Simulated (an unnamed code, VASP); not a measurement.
Two plane-wave programs on Te

```
Te
1.0
     2.30590    1.33131    1.69095
    -2.30590    1.33131    1.69095
     0.00000   -2.66263    1.69095
Te
1
Direct
  0.50000 0.50000 0.50000
```

This isn't the form of Te at room conditions, which is trigonal, of chains.

Alike in both runs: task relaxation of cell and atoms; functional BLYP; k mesh 9 × 9 × 9; occupations fermi-dirac, width 0.05 eV; no spin polarisation.

|  | VASP | unnamed code |
| --- | --- | --- |
| version | VASP 6.6.1 | unnamed code |
| potentials or method | VASP PAW PBE potentials, release 64 (Te) | unnamed-code PAW |
| plane-wave cutoff (eV) | 600 | 420 |
| valence electrons in the cell | 6 | 16 |

|  | VASP | unnamed code | unnamed code less VASP |
| --- | --- | --- | --- |
| gap on the k mesh at the Fermi level, each at its own relaxed structure (eV) | none | none | - |
| relaxed volume (Å³/atom) | 35.99 | 35.87 | -0.123 |
| relaxed cell length with the largest relative difference (Å) | 3.302 | 3.298 | -0.0038 |
| energy change over the relaxation (meV/atom) | -103 | -98 | +4.7 |

A gap of «none» marks a metal or a gap that the smearing closes. The two sets of potentials don't hold the same shells in valence.

Caveats: the volume moved by over 15 %; the PAW data sets were made with another functional, which shifts forces and pressure a little (VASP); the plane-wave basis is chosen anew once the cell has moved, so the energies of steps on either side of that aren't comparable (unnamed code); the PAW data sets come from PBE, with cores solved anew for the run's functional, which leaves a small shift of forces and pressure (unnamed code). The runs have no spin-orbit coupling, so splittings on Te are missing.

Cost of the runs:

- unnamed code: 11 s of wall time on 2 threads of an Arm Neoverse V1, started by `dft run input.yaml --threads 2 --pin off --max-ram 5632MiB --backend cpu --events-out ev --progress --plain --runs-dir out`.

Each time is that of a single run on a host shared with other jobs, which can slow it. The unnamed code's time covers its whole relaxation, of 9 steps. The unnamed code was a development build. These times show the scale of the cost.
